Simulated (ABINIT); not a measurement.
# CeSb (Fm-3m) in ABINIT: further runs

Runs on CeSb. Level: r2SCAN. Tasks: single point.

All numbers are computed with ABINIT 10.8.3 (patched build); they aren't measurements. Logs are shortened: lines on timing, memory, paths and dates and some standing lists are left out, and cuts for length are marked. The log counts tension as positive stress, the text compression.

**1. Starting point**

It takes space group Fm-3m (No. 225, cubic). The conventional cell has a = 6.399 Å, b = 6.399 Å, c = 6.399 Å, α = 90.00°, β = 90.00°, γ = 90.00°. Ce (site symmetry m-3m) has 6 Sb at 3.20 Å as nearest neighbours. Sb (site symmetry m-3m) has 6 Ce at 3.20 Å as nearest neighbours.

**2. Single point, r2SCAN, collinear spin, ferromagnetic start**

The input, run.abi:

```
pp_dirpath "./"
pseudos "Ce.GGA_PBE-dft.xml, Sb.GGA_PBE-dft.xml"

acell 4.5247762928 4.5247762928 4.5247762928 Angstrom
rprim
     0.0000000000     0.7071067812     0.7071067812
     0.7071067812     0.0000000000     0.7071067812
     0.7071067812     0.7071067812     0.0000000000
ntypat 2
znucl 58 51
natom 2
typat 1 2
xcart
     0.0000000000     0.0000000000     0.0000000000
     6.0461787357     6.0461787357     6.0461787357

ecut 18.0
pawecutdg 36.0

kptopt 1
ngkpt 7 7 7
nshiftk 1
shiftk 0.0 0.0 0.0

ixc -497498
usekden 1
pawxcdev 0

nband 21
occopt 3
tsmear 0.05 eV

nsppol 2
spinat
     0.0000000000     0.0000000000     1.0000000000
     0.0000000000     0.0000000000     0.0000000000

nstep 100
tolvrs 1.0e-7

iomode 3
prtwf 0
prtden 0
prteig 0
prtebands 0
enunit 2
```

Potentials or basis: unnamed-code PAW PBE default generated set, frozen core.

Run with:

```
$ mpirun --bind-to none -np 4 abinit run.abi > log 2>&1
```

run.abo:

```text
[... set-up lines left out ...]
 ETOT  1  -74.256443559774    -7.426E+01 2.710E+00 9.654E+00 3.276E-01 3.276E-01
 ETOT  2  -74.630887007978    -3.744E-01 4.500E-01 9.442E+01 8.896E-01 1.217E+00
 ETOT  3  -74.581034237271     4.985E-02 8.722E-02 3.725E+00 3.655E-01 8.517E-01
 ETOT  4  -74.590823644471    -9.789E-03 2.482E-02 7.027E+00 1.166E-01 9.683E-01
 ETOT  5  -74.625147587076    -3.432E-02 4.372E-02 5.558E+01 7.723E-01 1.741E+00
 ETOT  6  -74.633633448918    -8.486E-03 2.814E-02 9.430E+01 2.131E-01 1.954E+00
 ETOT  7  -74.597604194738     3.603E-02 5.240E-02 2.004E+00 8.890E-01 1.065E+00
 ETOT  8  -74.600390480396    -2.786E-03 2.302E-02 1.085E+00 3.572E-02 1.029E+00
 ETOT  9  -74.600634167322    -2.437E-04 2.064E-02 5.518E-01 6.765E-03 1.022E+00
 ETOT 10  -74.600033682618     6.005E-04 4.246E-02 4.530E-02 3.222E-02 9.900E-01
 ETOT 11  -74.600292475196    -2.588E-04 5.887E-03 2.945E-02 3.144E-02 9.586E-01
 ETOT 12  -74.600282427484     1.005E-05 2.644E-03 5.247E-03 6.604E-03 9.652E-01
 ETOT 13  -74.600297054961    -1.463E-05 2.093E-03 5.697E-03 3.748E-04 9.655E-01
 ETOT 14  -74.600295196774     1.858E-06 3.335E-03 2.017E-03 1.310E-03 9.668E-01
 ETOT 15  -74.600292702988     2.494E-06 1.288E-02 2.197E-04 1.317E-03 9.682E-01
 ETOT 16  -74.600291768114     9.349E-07 9.638E-03 6.063E-06 7.286E-04 9.674E-01
 ETOT 17  -74.600291830046    -6.193E-08 5.684E-03 1.137E-06 1.027E-04 9.673E-01
 ETOT 18  -74.600291834601    -4.555E-09 6.915E-03 9.174E-08 3.806E-05 9.674E-01

 At SCF step   18       nres2   =  9.17E-08 < tolvrs=  1.00E-07 =>converged.

Result for kinetic energy density :

--------------------------------------------------------------------------------
 Total kinetic energy density [Ha/Bohr^3]
)     Maximum=    2.1265E+00  at reduced coord.    0.0000    0.0000    0.0000
)     Minimum=    1.3140E-03  at reduced coord.    0.2500    0.2500    0.2500
   Integrated=    2.1092E+01
 Spin up density      [Ha/Bohr^3]
)     Maximum=    1.0698E+00  at reduced coord.    0.0000    0.0000    0.0000
)     Minimum=    6.5970E-04  at reduced coord.    0.2500    0.2500    0.2500
   Integrated=    1.0773E+01
 Spin down density    [Ha/Bohr^3]
)     Maximum=    1.0567E+00  at reduced coord.    0.0000    0.0000    0.0000
)     Minimum=    6.5433E-04  at reduced coord.    0.2500    0.2500    0.2500
   Integrated=    1.0318E+01
 Magnetization (spin up - spin down) [Ha/Bohr^3]
)     Maximum=    2.7496E-02  at reduced coord.    0.0000    0.1458    0.8542
)     Minimum=   -5.9317E-04  at reduced coord.    0.5000    0.5000    0.5000
   Integrated=    4.5486E-01
 Relative magnetization (=zeta, between -1 and 1)
)     Maximum=    8.8266E-02  at reduced coord.    0.0000    0.1667    0.8333
)     Minimum=   -2.2883E-02  at reduced coord.    0.7500    0.2500    0.2500
--------------------------------------------------------------------------------

 Cartesian components of stress tensor (hartree/bohr^3)
  sigma(1 1)= -7.42030810E-05  sigma(3 2)=  0.00000000E+00
  sigma(2 2)= -7.42030810E-05  sigma(3 1)=  0.00000000E+00
  sigma(3 3)= -7.42030810E-05  sigma(2 1)=  0.00000000E+00

--- !ResultsGS
iteration_state: {dtset: 1, }
comment   : Summary of ground state results
lattice_vectors:
- [  0.0000000,   6.0461787,   6.0461787, ]
- [  6.0461787,   0.0000000,   6.0461787, ]
- [  6.0461787,   6.0461787,   0.0000000, ]
lattice_lengths: [   8.55059,    8.55059,    8.55059, ]
lattice_angles: [ 60.000,  60.000,  60.000, ] # degrees, (23, 13, 12)
lattice_volume:   4.4205157E+02
convergence: {deltae: -4.555E-09, res2:  9.174E-08, residm:  6.915E-03, diffor: null, }
etotal    :  -7.46002918E+01
entropy   :   0.00000000E+00
fermie    :   1.76826816E-01
cartesian_stress_tensor: # hartree/bohr^3
- [ -7.42030810E-05,   0.00000000E+00,   0.00000000E+00, ]
- [  0.00000000E+00,  -7.42030810E-05,   0.00000000E+00, ]
- [  0.00000000E+00,   0.00000000E+00,  -7.42030810E-05, ]
pressure_GPa:   2.1831E+00
xred      :
- [  0.0000E+00,   0.0000E+00,   0.0000E+00, Ce]
- [  5.0000E-01,   5.0000E-01,   5.0000E-01, Sb]
cartesian_forces: # hartree/bohr
- [ -0.00000000E+00,  -0.00000000E+00,  -0.00000000E+00, ]
- [ -0.00000000E+00,  -0.00000000E+00,  -0.00000000E+00, ]
force_length_stats: {min:   0.00000000E+00, max:   0.00000000E+00, mean:   0.00000000E+00, }
...

 Integrated electronic and magnetization densities in atomic spheres:
 ------------------------------------------------------------------------------------------------------------
 Radius=ratsph(iatom), smearing ratsm=  0.0000. Diff(up-dn)=approximate z local magnetic moment.
    Atom    Radius    up_density   dn_density  Total(up+dn)  Diff(up-dn)
    1 Ce   2.63806     5.110622     4.143250      9.253872     0.967373
    2 Sb   2.63806     6.663738     6.691357     13.355096    -0.027619
 ------------------------------------------------------------------------------------------------------------
  Sum:                11.774361    10.834607     22.608968     0.939754
 Total magnetization (from the atomic spheres):                0.939754
 Total magnetization (exact up - dn):                          0.965037

================================================================================

 ----iterations are completed or convergence reached----

 Mean square residual over all n,k,spin=   19.436E-06; max=  69.148E-04
 reduced coordinates (array xred) for    2 atoms
       0.000000000000      0.000000000000      0.000000000000
       0.500000000000      0.500000000000      0.500000000000
 rms dE/dt=  0.0000E+00; max dE/dt=  0.0000E+00; dE/dt below (all hartree)
    1       0.000000000000      0.000000000000      0.000000000000
    2       0.000000000000      0.000000000000      0.000000000000

 cartesian coordinates (angstrom) at end:
    1      0.00000000000000     0.00000000000000     0.00000000000000
    2      3.19950000005188     3.19950000005188     3.19950000005188

 cartesian forces (hartree/bohr) at end:
    1     -0.00000000000000    -0.00000000000000    -0.00000000000000
    2     -0.00000000000000    -0.00000000000000    -0.00000000000000
 frms,max,avg= 0.0000000E+00 0.0000000E+00   0.000E+00  0.000E+00  0.000E+00 h/b

 cartesian forces (eV/Angstrom) at end:
    1     -0.00000000000000    -0.00000000000000    -0.00000000000000
    2     -0.00000000000000    -0.00000000000000    -0.00000000000000
 frms,max,avg= 0.0000000E+00 0.0000000E+00   0.000E+00  0.000E+00  0.000E+00 e/A
 length scales=  8.550587974392  8.550587974392  8.550587974392 bohr
              =  4.524776292800  4.524776292800  4.524776292800 angstroms
 Fermi (or HOMO) energy (hartree) =   0.17683   Average Vxc (hartree)=  -0.37921
 Magnetization (Bohr magneton)=  9.65036780E-01
 Total spin up =  1.39825184E+01   Total spin down =  1.30174816E+01
 Eigenvalues (hartree) for nkpt=  20  k points, SPIN UP:
 kpt#   1, nband= 21, wtk=  0.00292, kpt=  0.0000  0.0000  0.0000 (reduced coord)
  -1.13771   -0.87451   -0.87451   -0.87324   -0.87324   -0.87324   -0.48809   -0.48809
  -0.48809   -0.18164    0.15942    0.15942    0.15942    0.16647    0.21847    0.21847
   0.22231    0.23906    0.23906    0.23907    0.24643
      occupation numbers for kpt#   1
   1.00000    1.00000    1.00000    1.00000    1.00000    1.00000    1.00000    1.00000
   1.00000    1.00000    0.99992    0.99992    0.99992    0.99645    0.00000    0.00000
   0.00000    0.00000    0.00000    0.00000    0.00000
 prteigrs : prtvol=0 or 1, do not print more k-points.

 Eigenvalues (hartree) for nkpt=  20  k points, SPIN DOWN:
 kpt#   1, nband= 21, wtk=  0.00292, kpt=  0.0000  0.0000  0.0000 (reduced coord)
  -1.11984   -0.87471   -0.87471   -0.87346   -0.87346   -0.87346   -0.47460   -0.47460
  -0.47460   -0.18199    0.17086    0.17086    0.17086    0.22634    0.22634    0.22634
   0.24400    0.24404    0.24420    0.24420    0.24420
      occupation numbers for kpt#   1
   1.00000    1.00000    1.00000    1.00000    1.00000    1.00000    1.00000    1.00000
   1.00000    1.00000    0.96254    0.96254    0.96254    0.00000    0.00000    0.00000
   0.00000    0.00000    0.00000    0.00000    0.00000
 prteigrs : prtvol=0 or 1, do not print more k-points.

 Fermi (or HOMO) energy (eV) =   4.81170   Average Vxc (eV)= -10.31870
 Eigenvalues (   eV  ) for nkpt=  20  k points, SPIN UP:
 kpt#   1, nband= 21, wtk=  0.00292, kpt=  0.0000  0.0000  0.0000 (reduced coord)
 -30.95877  -23.79656  -23.79656  -23.76204  -23.76204  -23.76204  -13.28147  -13.28147
 -13.28147   -4.94279    4.33797    4.33797    4.33797    4.52989    5.94482    5.94488
   6.04940    6.50527    6.50527    6.50548    6.70577
 prteigrs : prtvol=0 or 1, do not print more k-points.

 Eigenvalues (   eV  ) for nkpt=  20  k points, SPIN DOWN:
 kpt#   1, nband= 21, wtk=  0.00292, kpt=  0.0000  0.0000  0.0000 (reduced coord)
 -30.47253  -23.80219  -23.80219  -23.76805  -23.76805  -23.76805  -12.91449  -12.91449
 -12.91449   -4.95220    4.64939    4.64939    4.64939    6.15890    6.15890    6.15892
   6.63957    6.64072    6.64489    6.64489    6.64489
 prteigrs : prtvol=0 or 1, do not print more k-points.

--- !EnergyTerms
iteration_state     : {dtset: 1, }
comment             : Components of total free energy in Hartree
kinetic             :  2.10915103988263E+01
hartree             :  3.35683839500706E+01
xc                  : -1.26811622291855E+01
Ewald energy        : -8.61750054677411E+01
psp_core            :  5.75057465571256E+00
local_psp           : -8.34506344920634E+01
PAW spherical_terms :  4.72962987621086E+01
internal            : -7.46000344222719E+01
'-kT*entropy'       : -3.16901356116566E-04
total_energy        : -7.46003513236280E+01
total_energy_eV     : -2.02997897395312E+03
...

--- !EnergyTermsDC
iteration_state     : {dtset: 1, }
comment             : '"Double-counting" decomposition of free energy'
band_energy         : -1.34016665987465E+01
Ewald energy        : -8.61750054677411E+01
psp_core            :  5.75057465571256E+00
xc_dc               : -3.31508415677734E+01
PAW spherical_terms :  5.23769640453038E+01
internal            : -7.45999749332447E+01
'-kT*entropy'       : -3.16901356116566E-04
total_energy_dc     : -7.46002918346008E+01
total_energy_dc_eV  : -2.02997735517422E+03
...

--- !EnergyTermsWithPAWCore
iteration_state     : {dtset: 1, }
comment             : 'Components of total free energy, including PAW core contributions'
Total energy        : -1.47389062274758E+04
Total energy DC     : -1.47389061679868E+04
Total energy (eV)   : -4.01066070199140E+05
Total energy DC (eV): -4.01066068580361E+05
...

 Cartesian components of stress tensor (hartree/bohr^3)
  sigma(1 1)= -7.42030810E-05  sigma(3 2)=  0.00000000E+00
  sigma(2 2)= -7.42030810E-05  sigma(3 1)=  0.00000000E+00
  sigma(3 3)= -7.42030810E-05  sigma(2 1)=  0.00000000E+00

-Cartesian components of stress tensor (GPa)         [Pressure=  2.1831E+00 GPa]
- sigma(1 1)= -2.18313002E+00  sigma(3 2)=  0.00000000E+00
- sigma(2 2)= -2.18313002E+00  sigma(3 1)=  0.00000000E+00
- sigma(3 3)= -2.18313002E+00  sigma(2 1)=  0.00000000E+00

== END DATASET(S) ==============================================================
================================================================================

 -outvars: echo values of variables after computation  --------
            acell      8.5505879744E+00  8.5505879744E+00  8.5505879744E+00 Bohr
           etotal     -7.4600291835E+01
            fcart     -0.0000000000E+00 -0.0000000000E+00 -0.0000000000E+00
                      -0.0000000000E+00 -0.0000000000E+00 -0.0000000000E+00
            rprim      0.0000000000E+00  7.0710678120E-01  7.0710678120E-01
                       7.0710678120E-01  0.0000000000E+00  7.0710678120E-01
                       7.0710678120E-01  7.0710678120E-01  0.0000000000E+00
           strten     -7.4203081025E-05 -7.4203081025E-05 -7.4203081025E-05
                       0.0000000000E+00  0.0000000000E+00  0.0000000000E+00
           xangst      0.0000000000E+00  0.0000000000E+00  0.0000000000E+00
                       3.1995000001E+00  3.1995000001E+00  3.1995000001E+00
             xred      0.0000000000E+00  0.0000000000E+00  0.0000000000E+00
                       5.0000000000E-01  5.0000000000E-01  5.0000000000E-01
 Calculation completed.
```

Wall time 2.9 min (4 MPI ranks of Intel Xeon 6975P-C (Granite Rapids), shared host); peak memory 1.6 GiB.

Results:

- Free energy: -2029.9774 eV
- Pressure: 2.2 GPa
- Band gap on the k mesh: none (metal or under the smearing width)
- Net moment: 0.97 μB per cell
- Site moments: Ce +0.97; Sb -0.03 μB
- Valence electrons inside the program's atomic spheres: Ce 9.25; Sb 13.36

Caveat: the magnetic or orbital state may not be the lowest; totals of a meta-GGA on PAW files have another zero than those of a GGA; small starting moments can end in a higher magnetic state in this program; the PAW data sets were made with another functional, which shifts forces and pressure a little; spin-orbit coupling is left out, which moves the levels of the heavy elements; without U or exact exchange the f levels are misplaced, which can close gaps and shift moments and volumes. The state reached can hang on the start; a lower one may exist.

**3. Single point, r2SCAN, collinear spin, ferromagnetic start**

Edit run.abi of step 2 so:

```diff
@@ -1,3 +1,3 @@
 pp_dirpath "./"
-pseudos "Ce.GGA_PBE-dft.xml, Sb.GGA_PBE-dft.xml"
+pseudos "Ce.GGA_PBE-JTH.xml, Sb.GGA_PBE-JTH.xml"
 
@@ -16,4 +16,4 @@
 
-ecut 18.0
-pawecutdg 36.0
+ecut 24.0
+pawecutdg 46.0
```

Potentials or basis: JTH PAW PBE v2.0.

Run with:

```
$ mpirun --bind-to none -np 4 abinit run.abi > log 2>&1
```

run.abo:

```text
.Version 10.8.3 of ABINIT
 Symmetries : space group Fm -3 m (#225); Bravais cF (face-center cubic)
================================================================================
 Values of the parameters that define the memory need of the present run
     intxc =       0    ionmov =       0      iscf =      17    lmnmax =      32
     lnmax =       8     mgfft =      40  mpssoang =       4    mqgrid =    3001
     natom =       2  nloc_mem =       2    nspden =       2   nspinor =       1
    nsppol =       2      nsym =      48    n1xccc =       1    ntypat =       2
    occopt =       3   xclevel =       2
       mpw =        2509          nfft =       64000          nkpt =          20
Pmy_natom=         1
 PAW method is used; the additional fine FFT grid is defined by:
   mgfftf=        54    nfftf =    157464
================================================================================
================================================================================

--------------------------------------------------------------------------------
------------- Echo of variables that govern the present computation ------------
--------------------------------------------------------------------------------
 -outvars: echo values of preprocessed input variables --------
            acell      8.5505879744E+00  8.5505879744E+00  8.5505879744E+00 Bohr
              amu      1.40115000E+02  1.21753000E+02
             ecut      2.40000000E+01 Hartree
           enunit           2
              ixc     -497498
         kptrlatt        7    0    0      0    7    0      0    0    7
          kptrlen      5.98541158E+01
            natom           2
            nband          21
            ngfft          40      40      40
          ngfftdg          54      54      54
[... 301 lines left out ...]
total_energy_dc     : -7.45734724754138E+01
total_energy_dc_eV  : -2.02924756323252E+03
...

--- !EnergyTermsWithPAWCore
iteration_state     : {dtset: 1, }
comment             : 'Components of total free energy, including PAW core contributions'
Total energy        : -1.53434271474001E+04
Total energy DC     : -1.53434272210745E+04
Total energy (eV)   : -4.17515922444974E+05
Total energy DC (eV): -4.17515924449758E+05
...

 Cartesian components of stress tensor (hartree/bohr^3)
  sigma(1 1)=  2.29414440E-05  sigma(3 2)=  0.00000000E+00
  sigma(2 2)=  2.29414440E-05  sigma(3 1)=  0.00000000E+00
  sigma(3 3)=  2.29414440E-05  sigma(2 1)=  0.00000000E+00

-Cartesian components of stress tensor (GPa)         [Pressure= -6.7496E-01 GPa]
- sigma(1 1)=  6.74960586E-01  sigma(3 2)=  0.00000000E+00
- sigma(2 2)=  6.74960586E-01  sigma(3 1)=  0.00000000E+00
- sigma(3 3)=  6.74960586E-01  sigma(2 1)=  0.00000000E+00

== END DATASET(S) ==============================================================
================================================================================

 -outvars: echo values of variables after computation  --------
            acell      8.5505879744E+00  8.5505879744E+00  8.5505879744E+00 Bohr
           etotal     -7.4573472475E+01
            fcart     -0.0000000000E+00 -0.0000000000E+00 -0.0000000000E+00
                      -0.0000000000E+00 -0.0000000000E+00 -0.0000000000E+00
            rprim      0.0000000000E+00  7.0710678120E-01  7.0710678120E-01
                       7.0710678120E-01  0.0000000000E+00  7.0710678120E-01
                       7.0710678120E-01  7.0710678120E-01  0.0000000000E+00
           strten      2.2941444017E-05  2.2941444017E-05  2.2941444017E-05
                       0.0000000000E+00  0.0000000000E+00  0.0000000000E+00
           xangst      0.0000000000E+00  0.0000000000E+00  0.0000000000E+00
                       3.1995000001E+00  3.1995000001E+00  3.1995000001E+00
             xred      0.0000000000E+00  0.0000000000E+00  0.0000000000E+00
                       5.0000000000E-01  5.0000000000E-01  5.0000000000E-01
 Calculation completed.
```

Wall time 5.1 min (4 MPI ranks of Intel Xeon 6975P-C (Granite Rapids), shared host); peak memory 1 GiB.

What came out:

* Free energy: -2029.2476 eV
* Pressure: -0.7 GPa
* Band gap on the k mesh: none (metal or under the smearing width)
* Net moment: 0.23 μB per cell
* Site moments: Ce +0.22; Sb -0.02 μB
* Valence electrons inside the program's atomic spheres: Ce 8.90; Sb 12.62

Caveat: the magnetic or orbital state may not be the lowest; totals of a meta-GGA on PAW files have another zero than those of a GGA; small starting moments can end in a higher magnetic state in this program; the PAW data sets were made with another functional, which shifts forces and pressure a little; spin-orbit coupling is left out, which moves the levels of the heavy elements; without U or exact exchange the f levels are misplaced, which can close gaps and shift moments and volumes.
